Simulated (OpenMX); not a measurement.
# CdTe (P1) in OpenMX: convergence with functions added to the quick basis (s p d f)

Aim: find how far functions added to the quick basis (s p d f) must go before the results for CdTe settle, at PBE. This setting moves, with any that are tied to it; all else stays.

Everything below comes from runs of OpenMX 3.8.5. Logs are shortened: lines on timing, memory, paths and dates and some standing lists are left out, and cuts for length are marked.

**1. The cell of the first run**

The typed cell holds 2 atoms: a = 4.533 Å, b = 4.533 Å, c = 4.533 Å, α = 60.00°, β = 60.00°, γ = 60.00°.

The cell isn't the ideal one: atoms moved at random, drawn with an rms of 0.02 Å.

**2. With functions added to the quick basis (s p d f) -1 -1 0 0**

CdTe.dat

```
System.CurrrentDirectory             ./
System.Name                          CdTe
DATA.PATH                            ./DFT_DATA13
level.of.stdout                      1
level.of.fileout                     1
Species.Number                       2
<Definition.of.Atomic.Species
  Te  Te7.0-s2p1d2           Te_PBE13
  Cd  Cd7.0-s2p1d1           Cd_PBE13
Definition.of.Atomic.Species>

Atoms.Number                         2
Atoms.SpeciesAndCoordinates.Unit     FRAC
<Atoms.SpeciesAndCoordinates
    1  Te    0.7512950000    0.7513120000    0.7502770000   8.000  8.000
    2  Cd   -0.0037210000   -0.0022330000    0.0034160000   6.000  6.000
Atoms.SpeciesAndCoordinates>

Atoms.UnitVectors.Unit               Ang
<Atoms.UnitVectors
     0.0000000000    3.2050000000    3.2050000000
     3.2050000000    0.0000000000    3.2050000000
     3.2050000000    3.2050000000    0.0000000000
Atoms.UnitVectors>

scf.XcType                           GGA-PBE
scf.SpinPolarization                 off
scf.ElectronicTemperature            580.226
scf.energycutoff                     500.0
scf.maxIter                          100
scf.EigenvalueSolver                 band
scf.Kgrid                            5 5 5
scf.Mixing.Type                      rmm-diisk
scf.Init.Mixing.Weight               0.05
scf.Min.Mixing.Weight                0.001
scf.Max.Mixing.Weight                0.3
scf.Mixing.History                   25
scf.Mixing.StartPulay                8
scf.criterion                        1.0e-8
scf.stress.tensor                    on
MD.Type                              nomd
```

Potentials or basis: OpenMX 2013 PBE set, Te7.0-s2p1d2, Cd7.0-s2p1d1, grid cutoff 500 Ry.

On the command line:

```bash
$ openmx CdTe.dat -nt 1 > CdTe.std
```

CdTe.out:

```text
Required cutoff energy (Ryd) for 3D-grids = 500.0000
      Used cutoff energy (Ryd) for 3D-grids = 504.4839, 504.4839, 504.4839
  Num. of grids of a-, b-, and c-axes = 50, 50, 50

  Num.Grid1.    50
  Num.Grid2.    50
  Num.Grid3.    50

  Cell_Volume =    444.335082715597 (Bohr^3)
  GridVol     =      0.003554680662 (Bohr^3)
  Cell vectors (bohr) of the grid cell (gtv)
    gtv_a =  0.000000000000,  0.121131435868,  0.121131435868
    gtv_b =  0.121131435868,  0.000000000000,  0.121131435868
    gtv_c =  0.121131435868,  0.121131435868,  0.000000000000
    |gtv_a| =  0.171305719434
    |gtv_b| =  0.171305719434
    |gtv_c| =  0.171305719434

***********************************************************

***********************************************************
                  SCF history at MD= 1
***********************************************************

   SCF=   1  NormRD=  1.000000000000  Uele= -21.904623254539
   SCF=   2  NormRD=  0.529908318013  Uele= -21.926244765580
   SCF=   3  NormRD=  0.476209896579  Uele= -21.953165765309
   SCF=   4  NormRD=  0.275149062987  Uele= -22.062564139097
   SCF=   5  NormRD=  0.169376520141  Uele= -22.143152003291
   SCF=   6  NormRD=  0.109833984182  Uele= -22.200780494050
   SCF=   7  NormRD=  0.073848232198  Uele= -22.241016570335
   SCF=   8  NormRD=  0.050780279566  Uele= -22.268635015664
   SCF=   9  NormRD=  0.004270666429  Uele= -22.326421696980
   SCF=  10  NormRD=  0.000715474110  Uele= -22.325477239139
   SCF=  11  NormRD=  0.000050390580  Uele= -22.325419066246
   SCF=  12  NormRD=  0.000002149219  Uele= -22.325409675031
   SCF=  13  NormRD=  0.000000897216  Uele= -22.325409482863
   SCF=  14  NormRD=  0.000000008103  Uele= -22.325409325176
   SCF=  15  NormRD=  0.000000001162  Uele= -22.325409316712

***********************************************************
        Total energy (Hartree) at MD = 1
***********************************************************

  Uele.        -22.325409316712

  Ukin.        102.191129876382
  UH0.       -1052.962257194264
  UH1.           0.007400253472
  Una.         -80.361500709525
  Unl.         -18.814093086965
  Uxc0.        -15.925734773608
  Uxc1.        -15.925734773608
  Ucore.       929.631230254198
  Uhub.          0.000000000000
  Ucs.           0.000000000000
  Uzs.           0.000000000000
  Uzo.           0.000000000000
  Uef.           0.000000000000
  UvdW           0.000000000000
  Utot.       -152.159560153916

  Note:
[... 19 lines left out ...]
  (see also PRB 72, 045121(2005) for the energy contributions)

  Chemical potential (Hartree)      -0.145940755028

***********************************************************
           Eigenvalues (Hartree) of SCF KS-eq.
***********************************************************

   Chemical Potential (Hatree) =  -0.14594075502828
   Number of States            =  27.99999999999996
   Eigenvalues
              Up-spin           Down-spin

   kloop=0
   k1=  -0.40000 k2=  -0.40000 k3=  -0.40000

    1   -1.49269135646141  -1.49269135646141
    2   -1.49247712366905  -1.49247712366905
    3   -1.49222155749013  -1.49222155749013
    4   -1.49187052972524  -1.49187052972524
    5   -1.49183902539352  -1.49183902539352
    6   -0.57355883719869  -0.57355883719869
[... 12 lines left out ...]
   19    0.21574597979429   0.21574597979429
   20    0.21752405973488   0.21752405973488
   [... 5 higher levels ...]

   kloop=1
   k1=  -0.40000 k2=  -0.40000 k3=  -0.20000

    1   -1.49272738876896  -1.49272738876896
    2   -1.49248628044543  -1.49248628044543
    3   -1.49217700244177  -1.49217700244177
    4   -1.49187055607994  -1.49187055607994
    5   -1.49182246528453  -1.49182246528453
    6   -0.57315770367944  -0.57315770367944
[... 12 lines left out ...]
   19    0.21248032378281   0.21248032378281
   20    0.24875136597746   0.24875136597746
   [... 5 higher levels ...]

   [... 60 further k-points ...]

   kloop=62
   k1=   0.00000 k2=  -0.00000 k3=   0.00000

    1   -1.49284339295541  -1.49284339295541
    2   -1.49257678383769  -1.49257678383769
    3   -1.49224041361268  -1.49224041361268
    4   -1.49201638366973  -1.49201638366973
    5   -1.49193296374600  -1.49193296374600
    6   -0.58701117243713  -0.58701117243713
[... 12 lines left out ...]
   19    0.19434373765355   0.19434373765355
   20    0.19440575377679   0.19440575377679
   [... 5 higher levels ...]

***********************************************************
                   Mulliken populations
***********************************************************

  Total spin moment (muB)   0.000000000

                    Up spin      Down spin     Sum           Diff
      1   Te      8.210646891  8.210646891  16.421293783   0.000000000
      2   Cd      5.789353109  5.789353109  11.578706217   0.000000000

 Sum of MulP: up   =    14.00000 down          =    14.00000
              total=    28.00000 ideal(neutral)=    28.00000

  Decomposed Mulliken populations

    1   Te          Up spin      Down spin     Sum           Diff
            multiple
  s           0    0.930197036  0.930197036   1.860394073   0.000000000
   sum over m      0.930197036  0.930197036   1.860394073   0.000000000
  s           1   -0.002892482 -0.002892482  -0.005784964   0.000000000
   sum over m     -0.002892482 -0.002892482  -0.005784964   0.000000000
   sum over m+mul  0.927304554  0.927304554   1.854609109   0.000000000
  px          0    0.741904635  0.741904635   1.483809271   0.000000000
  py          0    0.741905416  0.741905416   1.483810832   0.000000000
  pz          0    0.741926569  0.741926569   1.483853138   0.000000000
   sum over m      2.225736620  2.225736620   4.451473241   0.000000000
   sum over m+mul  2.225736620  2.225736620   4.451473241   0.000000000
  d3z^2-r^2   0    1.000013181  1.000013181   2.000026362   0.000000000
  dx^2-y^2    0    1.000013391  1.000013391   2.000026781   0.000000000
  dxy         0    0.999957837  0.999957837   1.999915675   0.000000000
  dxz         0    0.999958221  0.999958221   1.999916441   0.000000000
  dyz         0    0.999958264  0.999958264   1.999916528   0.000000000
   sum over m      4.999900894  4.999900894   9.999801787   0.000000000
  d3z^2-r^2   1    0.012149023  0.012149023   0.024298045   0.000000000
  dx^2-y^2    1    0.012151987  0.012151987   0.024303975   0.000000000
  dxy         1    0.011127868  0.011127868   0.022255736   0.000000000
  dxz         1    0.011137754  0.011137754   0.022275508   0.000000000
  dyz         1    0.011138191  0.011138191   0.022276382   0.000000000
   sum over m      0.057704823  0.057704823   0.115409646   0.000000000
   sum over m+mul  5.057605717  5.057605717  10.115211433   0.000000000

    2   Cd          Up spin      Down spin     Sum           Diff
            multiple
  s           0    0.434724528  0.434724528   0.869449056   0.000000000
   sum over m      0.434724528  0.434724528   0.869449056   0.000000000
  s           1   -0.005299977 -0.005299977  -0.010599953   0.000000000
   sum over m     -0.005299977 -0.005299977  -0.010599953   0.000000000
   sum over m+mul  0.429424552  0.429424552   0.858849103   0.000000000
  px          0    0.126880191  0.126880191   0.253760381   0.000000000
  py          0    0.126877524  0.126877524   0.253755048   0.000000000
  pz          0    0.126837584  0.126837584   0.253675168   0.000000000
   sum over m      0.380595298  0.380595298   0.761190596   0.000000000
   sum over m+mul  0.380595298  0.380595298   0.761190596   0.000000000
  d3z^2-r^2   0    0.996885196  0.996885196   1.993770392   0.000000000
  dx^2-y^2    0    0.996884133  0.996884133   1.993768267   0.000000000
  dxy         0    0.995181924  0.995181924   1.990363849   0.000000000
  dxz         0    0.995190690  0.995190690   1.990381381   0.000000000
  dyz         0    0.995191315  0.995191315   1.990382629   0.000000000
   sum over m      4.979333259  4.979333259   9.958666518   0.000000000
   sum over m+mul  4.979333259  4.979333259   9.958666518   0.000000000

***********************************************************
       xyz-coordinates (Ang) and forces (Hartree/Bohr)
***********************************************************

<coordinates.forces
  2
    1    Te     4.81259   4.81254   4.81586  -0.000173327055 -0.000756173352 -0.003794669979
    2    Cd     3.20879   3.20402   6.39092   0.000407227462  0.001024857581  0.003822528274
coordinates.forces>

***********************************************************
       Fractional coordinates of the final structure
***********************************************************

     1     Te     0.75129500000000   0.75131200000000   0.75027700000000
     2     Cd     0.99627900000000   0.99776700000000   0.00341600000000
```

CdTe.std:

```text
*******************************************************
 Welcome to OpenMX   Ver. 3.8.5
 Copyright (C), 2002-2014, T. Ozaki
 OpenMX comes with ABSOLUTELY NO WARRANTY.
 This is free software, and you are welcome to
 redistribute it under the constitution of the GNU-GPL.
*******************************************************
[... 218 lines left out ...]
  Uzs   =       0.000000000000
  Uzo   =       0.000000000000
  Uef   =       0.000000000000
  UvdW  =       0.000000000000
  Utot  =    -152.159560153916

*******************************************************
             MD or geometry opt. at MD = 1
*******************************************************

outputting data on grids to files...

The calculation was normally finished.
```

Run time: 22 s. Hardware: 1 thread of Arm Neoverse V2, shared host; peak memory 0.65 GiB.

What came out:

```yaml
Free_energy: -4140.4726 eV
Pressure: 6.5 GPa
Largest_force: 0.205 eV/Å
Band_gap_on_the_k_mesh: 1.18 eV, direct
Mulliken_charges: Te -0.42; Cd +0.42 e
```

**3. With functions added to the quick basis (s p d f) 0 0 0 0**

Edit CdTe.dat of step 2 so:

```diff
@@ -7,4 +7,4 @@
 <Definition.of.Atomic.Species
-  Te  Te7.0-s2p1d2           Te_PBE13
-  Cd  Cd7.0-s2p1d1           Cd_PBE13
+  Te  Te7.0-s3p2d2           Te_PBE13
+  Cd  Cd7.0-s3p2d1           Cd_PBE13
 Definition.of.Atomic.Species>
```

Potentials or basis: OpenMX 2013 PBE set, Te7.0-s3p2d2, Cd7.0-s3p2d1, grid cutoff 500 Ry.

On the command line:

```bash
$ openmx CdTe.dat -nt 1 > CdTe.std
```

Wall time 30 s (1 thread of Arm Neoverse V2, shared host); peak memory 0.71 GiB.

Results:

```
Free energy            : -4140.5675 eV
Pressure               : 5.7 GPa
Largest force          : 0.192 eV/Å
Band gap on the k mesh : 1.16 eV, direct
Mulliken charges       : Te -0.41; Cd +0.41 e
```

**4. With functions added to the quick basis (s p d f) 1 0 0 0**

Edit CdTe.dat of step 3 so:

```diff
@@ -7,4 +7,4 @@
 <Definition.of.Atomic.Species
-  Te  Te7.0-s3p2d2           Te_PBE13
-  Cd  Cd7.0-s3p2d1           Cd_PBE13
+  Te  Te7.0-s4p2d2           Te_PBE13
+  Cd  Cd7.0-s4p2d1           Cd_PBE13
 Definition.of.Atomic.Species>
```

Potentials or basis: OpenMX 2013 PBE set, Te7.0-s4p2d2, Cd7.0-s4p2d1, grid cutoff 500 Ry.

On the command line:

```bash
$ openmx CdTe.dat -nt 1 > CdTe.std
```

It took 32 s on 1 thread of Arm Neoverse V2, shared host; peak memory 0.73 GiB.

Results:

- Free energy: -4140.6611 eV
- Pressure: 5.4 GPa
- Largest force: 0.186 eV/Å
- Band gap on the k mesh: 1.03 eV, direct
- Mulliken charges: Te -0.68; Cd +0.68 e

**5. With functions added to the quick basis (s p d f) 1 0 1 0**

Edit CdTe.dat of step 4 so:

```diff
@@ -7,4 +7,4 @@
 <Definition.of.Atomic.Species
-  Te  Te7.0-s4p2d2           Te_PBE13
-  Cd  Cd7.0-s4p2d1           Cd_PBE13
+  Te  Te7.0-s4p2d3           Te_PBE13
+  Cd  Cd7.0-s4p2d2           Cd_PBE13
 Definition.of.Atomic.Species>
```

Potentials or basis: OpenMX 2013 PBE set, Te7.0-s4p2d3, Cd7.0-s4p2d2, grid cutoff 500 Ry.

On the command line:

```bash
$ openmx CdTe.dat -nt 1 > CdTe.std
```

Wall time 45 s (1 thread of Arm Neoverse V2, shared host); peak memory 0.88 GiB.

Results:

```
Free energy            : -4140.7867 eV
Pressure               : 4.9 GPa
Largest force          : 0.185 eV/Å
Band gap on the k mesh : 1.06 eV, direct
Mulliken charges       : Te -0.43; Cd +0.43 e
```

**6. With functions added to the quick basis (s p d f) 1 1 1 0**

Edit CdTe.dat of step 5 so:

```diff
@@ -7,4 +7,4 @@
 <Definition.of.Atomic.Species
-  Te  Te7.0-s4p2d3           Te_PBE13
-  Cd  Cd7.0-s4p2d2           Cd_PBE13
+  Te  Te7.0-s4p3d3           Te_PBE13
+  Cd  Cd7.0-s4p3d2           Cd_PBE13
 Definition.of.Atomic.Species>
```

Potentials or basis: OpenMX 2013 PBE set, Te7.0-s4p3d3, Cd7.0-s4p3d2, grid cutoff 500 Ry.

On the command line:

```bash
$ openmx CdTe.dat -nt 1 > CdTe.std
```

Wall time 50 s (1 thread of Arm Neoverse V2, shared host); peak memory 0.94 GiB.

Results:

```yaml
Free_energy: -4140.8573 eV
Pressure: 4.7 GPa
Largest_force: 0.184 eV/Å
Band_gap_on_the_k_mesh: 1.07 eV, direct
Mulliken_charges: Te -0.01; Cd +0.01 e
```

**7. With functions added to the quick basis (s p d f) 1 1 1 1**

Edit CdTe.dat of step 6 so:

```diff
@@ -7,4 +7,4 @@
 <Definition.of.Atomic.Species
-  Te  Te7.0-s4p3d3           Te_PBE13
-  Cd  Cd7.0-s4p3d2           Cd_PBE13
+  Te  Te7.0-s4p3d3f1         Te_PBE13
+  Cd  Cd7.0-s4p3d2f1         Cd_PBE13
 Definition.of.Atomic.Species>
```

Potentials or basis: OpenMX 2013 PBE set, Te7.0-s4p3d3f1, Cd7.0-s4p3d2f1, grid cutoff 500 Ry.

On the command line:

```bash
$ openmx CdTe.dat -nt 1 > CdTe.std
```

It took 81 s on 1 thread of Arm Neoverse V2, shared host; peak memory 1.1 GiB.

What came out:

| Item | Value |
| --- | --- |
| Free energy | -4140.9536 eV |
| Pressure | 4.4 GPa |
| Largest force | 0.179 eV/Å |
| Band gap on the k mesh | 0.96 eV, direct |

**8. With functions added to the quick basis (s p d f) 2 1 2 1**

Edit CdTe.dat of step 7 so:

```diff
@@ -7,4 +7,4 @@
 <Definition.of.Atomic.Species
-  Te  Te7.0-s4p3d3f1         Te_PBE13
-  Cd  Cd7.0-s4p3d2f1         Cd_PBE13
+  Te  Te7.0-s5p3d4f1         Te_PBE13
+  Cd  Cd7.0-s5p3d3f1         Cd_PBE13
 Definition.of.Atomic.Species>
```

Potentials or basis: OpenMX 2013 PBE set, Te7.0-s5p3d4f1, Cd7.0-s5p3d3f1, grid cutoff 500 Ry.

On the command line:

```bash
$ openmx CdTe.dat -nt 1 > CdTe.std
```

Wall time 1.8 min (1 thread of Arm Neoverse V2, shared host); peak memory 1.2 GiB.

What came out:

```
Free energy            : -4140.9808 eV
Pressure               : 4.3 GPa
Largest force          : 0.176 eV/Å
Band gap on the k mesh : 0.95 eV, direct
```

**9. With functions added to the quick basis (s p d f) 2 2 2 2**

Edit CdTe.dat of step 8 so:

```diff
@@ -7,4 +7,4 @@
 <Definition.of.Atomic.Species
-  Te  Te7.0-s5p3d4f1         Te_PBE13
-  Cd  Cd7.0-s5p3d3f1         Cd_PBE13
+  Te  Te7.0-s5p4d4f2         Te_PBE13
+  Cd  Cd7.0-s5p4d3f2         Cd_PBE13
 Definition.of.Atomic.Species>
```

Potentials or basis: OpenMX 2013 PBE set, Te7.0-s5p4d4f2, Cd7.0-s5p4d3f2, grid cutoff 500 Ry.

On the command line:

```bash
$ openmx CdTe.dat -nt 1 > CdTe.std
```

Run time: 2.9 min. Hardware: 1 thread of Arm Neoverse V2, shared host; peak memory 1.4 GiB.

Results (log left out):

```
Free energy            : -4141.0197 eV
Pressure               : 4.1 GPa
Largest force          : 0.173 eV/Å
Band gap on the k mesh : 0.94 eV, direct
```

**10. The series at a glance**

```tsv
functions added to the quick basis (s p d f)	energy less the tightest run, at zero smearing (meV/atom)	pressure (GPa)	largest force (eV/Å)	gap on the mesh (eV)	SCF cycles	CPU time (s)	peak memory (GiB)
-1 -1 0 0	273.57	6.46	0.205	1.183	15	22	0.65
0 0 0 0	226.12	5.69	0.192	1.163	16	30	0.71
1 0 0 0	179.28	5.42	0.186	1.031	16	32	0.73
1 0 1 0	116.53	4.90	0.185	1.063	17	45	0.88
1 1 1 0	81.21	4.69	0.184	1.066	15	50	0.94
1 1 1 1	33.07	4.40	0.179	0.965	16	81	1.1
2 1 2 1	19.46	4.30	0.176	0.946	17	110	1.2
2 2 2 2	0.00	4.12	0.173	0.940	18	170	1.4
```

Against the tightest run, the largest force stays within 0.005 eV/Å from 2 1 2 1 on; the gap on the mesh stays within 0.01 eV from 2 1 2 1 on. Not settled before the last step: the energy (to 1 meV/atom), the pressure (to 0.1 GPa). The tightest run that finished is the yardstick and may itself not be fully converged.

Caveats: spin-orbit coupling is left out, which moves the levels of the heavy elements; the basis of atomic orbitals isn't converged, which shifts pressures, moduli and gaps.
